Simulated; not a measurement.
The system is W.

```
CELL_PARAMETERS angstrom
-1.58234 1.58234 1.58234
1.58234 -1.58234 1.58234
1.58234 1.58234 -1.58234
ATOMIC_POSITIONS crystal
W 0.00000 0.00000 0.00000
```

Program: an electronic-structure code. Alike in all runs: task band structure; potentials or basis all-electron LAPW, scalar-relativistic; no spin polarisation; cell as given; k mesh 12 × 12 × 12; cutoff (eV) 286; smearing fermi-dirac 0.05 eV; basis error allowed 0.001 eV/atom.

Question: Order these runs on this cell by their pressure, lowest first.
A. level LDA
B. level PBEsol
C. level r2SCAN

Answer: A (-8.9 GPa), B (-2.9 GPa), C (1.6 GPa).

Runs at the PBE level aren't shown here.

Time and hardware: 3 timed runs behind this took 14 to 17 s of wall time each, on one thread of AMD EPYC 7R43 (Zen 3). The hosts were shared, so the times are rough. The program was a development build.
